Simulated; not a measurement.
Input for the program (plane-wave DFT, PAW):

```yaml
crystal:
  lattice:
    - [4.73, 0.0, 0.0]
    - [-2.365, 4.0963001599, 0.0]
    - [0.0, 0.0, 7.68]
  atoms:
    - { symbol: Ca, position: [0.0, 0.0, 0.0] }
    - { symbol: Mg, position: [0.3333333333, 0.6666666667, 0.6299] }
    - { symbol: Mg, position: [0.6666666667, 0.3333333333, 0.3701] }
    - { symbol: Bi, position: [0.3333333333, 0.6666666667, 0.2422] }
    - { symbol: Bi, position: [0.6666666667, 0.3333333333, 0.7578] }
basis:
  ecutwfc: 420
kpoints:
  mp_grid: { grid: [6, 6, 4] }
hamiltonian:
  xc: pbe
scf:
  occupations: { method: gaussian, width: 0.1 }
output:
  forces: true
  stress: true
  eigenvalues: true
```

Run as
```bash
dft run input.yaml --threads 1 --pin off --max-ram 2560MiB --backend cpu --events-out ev --progress --plain --runs-dir out
```

Method: DFT PBE, scalar-relativistic, plane waves, PAW.

Part of what the program printed, abridged (iterations and final results):

```
SCF iter   1: F=—  HF=-30460.312204 eV  |F-HF|=—  |Δ(HF+E_count)|=         —  Δρ=1.92e-3  dr2=1.23e-2  ethr=1.77e-3  ⟨swp⟩=9.1  Hψ=4618  notcnv=0
SCF iter   2: F=—  HF=-30460.311787 eV  |F-HF|=—  |Δ(HF+E_count)|=   4.18e-4  Δρ=1.21e-3  dr2=4.51e-3  ethr=2.05e-5  ⟨swp⟩=2.0  Hψ=1199  notcnv=0  defer=2
SCF iter   3: F=—  HF=-30460.311397 eV  |F-HF|=—  |Δ(HF+E_count)|=   3.90e-4  Δρ=4.25e-4  dr2=1.00e-3  ethr=7.51e-6  ⟨swp⟩=2.0  Hψ=1011  notcnv=0
automatic band count: iteration 3 solves 35 bands in place of 36: the levels show a gap, and the empty bands left out lie too high to hold charge; the band table lists the bands solved (type scf.n_extra_bands for more)
SCF iter   4: F=—  HF=-30460.311310 eV  |F-HF|=—  |Δ(HF+E_count)|=   8.67e-5  Δρ=1.58e-4  dr2=1.00e-4  ethr=1.67e-6  ⟨swp⟩=2.0  Hψ=950  notcnv=0
SCF iter   5: F=—  HF=-30460.311312 eV  |F-HF|=—  |Δ(HF+E_count)|=   1.60e-6  Δρ=3.93e-5  dr2=4.97e-6  ethr=1.67e-7  ⟨swp⟩=2.0  Hψ=1333  notcnv=0
SCF iter   6: F=—  HF=-30460.311315 eV  |F-HF|=—  |Δ(HF+E_count)|=   2.91e-6  Δρ=1.21e-5  dr2=6.07e-7  ethr=8.29e-9  ⟨swp⟩=2.0  Hψ=1319  notcnv=0
SCF iter   7: F=-30460.311315 eV  HF=-30460.311315 eV  |F-HF|=2.39e-8  |Δ(HF+E_count)|=   2.66e-7  Δρ=4.32e-6  dr2=5.55e-8  ethr=1.67e-10  ⟨swp⟩=8.7  Hψ=4094  notcnv=0
SCF 1 converged in 7 iterations: F = -30460.311315 eV  dr2 = 5.55e-8
SCF converged after 7 iterations
Free energy (F): -30460.311315 eV
Harris-Foulkes:  -30460.311315 eV  (|F-HF|=2.39e-8)
Internal energy: -30460.311315 eV  (E = F + TS)
E sigma→0 (E₀):  -30460.311315 eV
Entropy (-TS):    0.000000 eV ( 0.000 meV/atom)
Fermi energy:    8.008349 eV
--- Per-component energies (eV) ---
  E_band       = -1087.834768
  E_kinetic    = 1038.110717
  E_local      = -7393.231015  (includes V_loc(G=0)·N_el)
  E_nonlocal   = 1368.801345
  E_hartree    = 2563.492561
  E_xc         = -496.833960
  E_vxc        = -533.974071  (∫ρ·V_xc dr)
  E_paw        = -22771.341571  (= ΣΔE_a)
  E_vpaw       = -694.529943  (= ΣTr[D̂ρ^β])
  E_aug_tail   = -0.000893  (compensation charges beyond the density's cutoff)
  E_ewald      = -4769.308498
  E_smearing   =  0.000000  (= −TS)
--- Forces (eV/Å), atoms counted from 1 ---
  atom   1  Ca     0.00000000     0.00000000     0.00000000
  atom   2  Mg     0.00000000     0.00000000    -0.05338325
  atom   3  Mg     0.00000000     0.00000000     0.05338325
  atom   4  Bi     0.00000000     0.00000000    -0.15015212
  atom   5  Bi     0.00000000     0.00000000     0.15015212
--- Stress (GPa, compression-positive) ---
        1.477317       0.000000       0.000000
        0.000000       1.477317       0.000000
        0.000000       0.000000       1.047544
  P = ⅓ Tr σ = 1.3341 GPa (13.341 kbar)
--- Band table (eV; the first three rows and the last of 24) ---
  k-point 0: bands = ["-68.6174", "-68.6168", "-35.3734", "-35.3734", "-35.3716", "-35.3700", "-35.3700", "-35.3680", "-33.9328", "-14.9575", "-14.9575", "-14.9550", "-14.2961", "-14.2961", "-14.2780", "-14.2735", "-14.2682", "-14.2682", "-14.2587", "-14.2587", "-14.2534", "-14.2534", "-3.3965", "-2.6961", "3.3997", "6.5202", "6.5202", "7.6207", "7.6207", "7.7263", "8.2904", "8.6490", "9.8378", "10.0472", "10.0472"]
  k-point 1: bands = ["-68.6174", "-68.6168", "-35.3734", "-35.3734", "-35.3716", "-35.3700", "-35.3700", "-35.3680", "-33.9328", "-14.9575", "-14.9575", "-14.9550", "-14.2951", "-14.2951", "-14.2778", "-14.2737", "-14.2689", "-14.2689", "-14.2587", "-14.2587", "-14.2538", "-14.2538", "-3.3099", "-2.8173", "3.7585", "6.3530", "6.6277", "6.6277", "7.4097", "7.4097", "8.6983", "9.2261", "9.9858", "9.9858", "10.3867"]
  k-point 2: bands = ["-68.6174", "-68.6168", "-35.3734", "-35.3734", "-35.3716", "-35.3700", "-35.3700", "-35.3680", "-33.9328", "-14.9575", "-14.9575", "-14.9550", "-14.2940", "-14.2940", "-14.2776", "-14.2740", "-14.2696", "-14.2696", "-14.2586", "-14.2586", "-14.2541", "-14.2541", "-3.1058", "-3.0549", "4.4467", "5.2441", "6.8312", "6.8312", "7.1153", "7.1153", "8.7797", "9.3746", "9.9125", "9.9125", "11.1137"]
  k-point 23: bands = ["-68.6171", "-68.6171", "-35.3740", "-35.3734", "-35.3734", "-35.3696", "-35.3682", "-35.3682", "-33.9321", "-14.9683", "-14.9583", "-14.9583", "-14.2926", "-14.2849", "-14.2849", "-14.2733", "-14.2733", "-14.2691", "-14.2565", "-14.2548", "-14.2515", "-14.2515", "-2.5803", "-2.5803", "3.8235", "3.8235", "4.8163", "4.9224", "6.4524", "6.4524", "9.3842", "9.3842", "10.5090", "10.7722", "11.2750"]
```

The run converged.

Time: 6.3 s on 1 thread of Arm Neoverse V2, on a shared host, peak memory 0.42 GiB.

The k mesh is coarse. Spin–orbit coupling is left out, which can shift energies with elements as heavy as these.